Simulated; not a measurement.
Band structure of Sr$_{2}$Fe$_{2}$S$_{2}$OF$_{2}$

```
Sr Fe S O F
1.0
    -2.02000    2.02000    8.99900
     2.02000   -2.02000    8.99900
     2.02000    2.02000   -8.99900
Sr Fe S O F
2 2 2 1 2
Direct
  0.67100 0.67100 0.00000
  0.32900 0.32900 0.00000
  0.00000 0.50000 0.50000
  0.50000 0.00000 0.50000
  0.09381 0.09381 0.00000
  0.90619 0.90619 0.00000
  0.50000 0.50000 0.00000
  0.25000 0.75000 0.50000
  0.75000 0.25000 0.50000
```

Atom numbers follow the list: Sr1, Sr2, Fe3, Fe4, S5, S6, O7, F8, F9.

The cell is a measured one (Crystallography Open Database entry 4107934); the temperature and pressure of the measurement aren't taken into account, and nothing was relaxed.

Semilocal functionals without U often leave such compounds metallic or with too small a gap, and the real magnetic order may differ.

Other magnetic orders may lie lower; this is the state that the run reached.

Method: DFT, PBE, all-electron LAPW, scalar-relativistic.

Settings: a Γ-centred 10×10×10 k mesh, Fermi–Dirac smearing of 0.03 eV, basis error target 1 meV/atom, spin-polarised from start moments Fe3 3, Fe4 3 μB, ending with a cell moment of 7.86 μB.

Points in fractions of the reciprocal vectors of this cell: Γ (0, 0, 0), X (0, 0, 0.5), P (0.25, 0.25, 0.25), N (0, 0.5, 0), M (0.5, 0.5, -0.5), S (0.263, 0.737, -0.263), S0 (-0.263, 0.263, 0.263). The path joins them by straight lines in the order Γ–X–P–N–Γ–M–S–S0–Γ; legs that retrace an earlier one aren't tabulated. Energies are in eV from the Fermi level.

Question: Metal or insulator at this level of theory?

Answer: No gap opens: metallic or semimetallic.

Question: Tabulate bands 71 to 76 of the spin-up channel, counted from the lowest band of the run, along the path.

Answer: 
| k (1/Å) | point | band 71 | band 72 | band 73 | band 74 | band 75 | band 76 |
| --- | --- | --- | --- | --- | --- | --- | --- |
| 0.00 | Γ | -1.40 | -0.70 | -0.70 | 2.40 | 2.59 | 2.99 |
| 0.16 |  | -1.27 | -0.86 | -0.76 | 2.68 | 2.86 | 3.20 |
| 0.31 |  | -1.24 | -0.98 | -0.83 | 3.28 | 3.55 | 3.80 |
| 0.47 |  | -1.02 | -0.79 | -0.65 | 3.44 | 4.46 | 4.53 |
| 0.63 |  | -0.66 | -0.57 | -0.39 | 3.40 | 4.62 | 5.26 |
| 0.79 |  | -0.54 | -0.23 | -0.20 | 3.51 | 4.92 | 5.31 |
| 0.94 |  | -0.47 | -0.03 | -0.02 | 3.62 | 4.83 | 5.54 |
| 1.10 | X | -0.44 | 0.04 | 0.05 | 3.65 | 4.71 | 5.57 |
| 1.12 |  | -0.44 | 0.04 | 0.05 | 3.65 | 4.71 | 5.58 |
| 1.15 |  | -0.44 | 0.05 | 0.05 | 3.65 | 4.70 | 5.60 |
| 1.17 |  | -0.44 | 0.05 | 0.05 | 3.65 | 4.69 | 5.63 |
| 1.20 |  | -0.44 | 0.05 | 0.05 | 3.66 | 4.68 | 5.67 |
| 1.22 |  | -0.44 | 0.05 | 0.05 | 3.66 | 4.67 | 5.71 |
| 1.25 |  | -0.44 | 0.05 | 0.05 | 3.66 | 4.67 | 5.71 |
| 1.27 | P | -0.44 | 0.05 | 0.05 | 3.66 | 4.67 | 5.71 |
| 1.39 |  | -0.45 | -0.01 | 0.04 | 3.66 | 4.69 | 5.62 |
| 1.50 |  | -0.47 | -0.19 | 0.01 | 3.65 | 4.75 | 5.30 |
| 1.61 |  | -0.51 | -0.48 | -0.04 | 3.59 | 4.80 | 4.94 |
| 1.72 |  | -0.85 | -0.55 | -0.09 | 3.44 | 4.52 | 4.80 |
| 1.83 |  | -1.27 | -0.62 | -0.15 | 3.24 | 3.98 | 4.56 |
| 1.94 |  | -1.20 | -0.73 | -0.19 | 3.07 | 3.54 | 4.31 |
| 2.05 | N | -0.97 | -0.85 | -0.21 | 3.02 | 3.38 | 4.22 |
| 2.17 |  | -1.00 | -0.85 | -0.25 | 3.07 | 3.41 | 4.20 |
| 2.28 |  | -1.08 | -0.83 | -0.37 | 3.22 | 3.49 | 4.14 |
| 2.39 |  | -1.17 | -0.80 | -0.58 | 3.36 | 3.54 | 4.06 |
| 2.51 |  | -1.18 | -0.84 | -0.76 | 3.22 | 3.39 | 3.98 |
| 2.62 |  | -1.13 | -1.02 | -0.73 | 2.89 | 3.05 | 3.46 |
| 2.74 |  | -1.32 | -0.80 | -0.71 | 2.55 | 2.72 | 3.10 |
| 2.85 | Γ | -1.40 | -0.70 | -0.70 | 2.40 | 2.59 | 2.99 |
| 2.90 |  | -1.39 | -0.70 | -0.70 | 2.42 | 2.58 | 3.00 |
| 2.95 |  | -1.37 | -0.70 | -0.70 | 2.49 | 2.57 | 3.03 |
| 3.00 |  | -1.36 | -0.69 | -0.69 | 2.56 | 2.59 | 3.08 |
| 3.05 |  | -1.34 | -0.69 | -0.69 | 2.54 | 2.71 | 3.13 |
| 3.10 |  | -1.33 | -0.68 | -0.68 | 2.53 | 2.84 | 3.18 |
| 3.15 |  | -1.33 | -0.68 | -0.68 | 2.53 | 2.94 | 3.21 |
| 3.20 | M | -1.33 | -0.68 | -0.68 | 2.52 | 2.98 | 3.22 |
| 3.30 |  | -1.26 | -0.80 | -0.69 | 2.62 | 3.07 | 3.32 |
| 3.41 |  | -1.08 | -1.07 | -0.71 | 2.84 | 3.36 | 3.50 |
| 3.51 |  | -1.34 | -0.83 | -0.74 | 3.08 | 3.59 | 3.85 |
| 3.62 |  | -1.34 | -0.77 | -0.59 | 3.25 | 3.56 | 4.19 |
| 3.73 |  | -1.19 | -0.81 | -0.40 | 3.25 | 3.47 | 4.18 |
| 3.83 |  | -1.06 | -0.83 | -0.27 | 3.13 | 3.40 | 4.22 |
| 3.94 | S | -0.98 | -0.85 | -0.21 | 3.03 | 3.37 | 4.23 |
| 3.99 |  | -0.97 | -0.85 | -0.21 | 3.03 | 3.37 | 4.23 |
| 4.04 |  | -0.97 | -0.85 | -0.21 | 3.02 | 3.37 | 4.22 |
| 4.09 |  | -0.97 | -0.85 | -0.21 | 3.02 | 3.37 | 4.22 |
| 4.14 |  | -0.97 | -0.85 | -0.21 | 3.02 | 3.37 | 4.22 |
| 4.19 |  | -0.97 | -0.85 | -0.21 | 3.02 | 3.37 | 4.22 |
| 4.24 |  | -0.97 | -0.85 | -0.21 | 3.03 | 3.37 | 4.23 |
| 4.29 | S0 | -0.98 | -0.85 | -0.21 | 3.03 | 3.37 | 4.23 |
| 4.41 |  | -0.97 | -0.85 | -0.23 | 3.03 | 3.40 | 4.20 |
| 4.53 |  | -1.03 | -0.84 | -0.34 | 3.17 | 3.49 | 4.14 |
| 4.64 |  | -1.12 | -0.81 | -0.54 | 3.38 | 3.53 | 4.04 |
| 4.76 |  | -1.15 | -0.81 | -0.77 | 3.29 | 3.40 | 4.05 |
| 4.88 |  | -1.10 | -1.04 | -0.74 | 2.92 | 3.08 | 3.50 |
| 4.99 |  | -1.32 | -0.81 | -0.71 | 2.56 | 2.74 | 3.11 |
| 5.11 | Γ | -1.40 | -0.70 | -0.70 | 2.40 | 2.59 | 2.99 |

Cost: the run behind this (9 atoms in its input) took 7.5 min of wall time on 4 threads of AMD EPYC 9R14 (Zen 4), with a peak memory of 5.4 GiB. The command was `dft run input.yaml --threads 4 --pin off --max-ram 16384MiB --backend cpu --events-out ev --progress --plain --runs-dir out`. The host was shared with other jobs. The program was a development build.
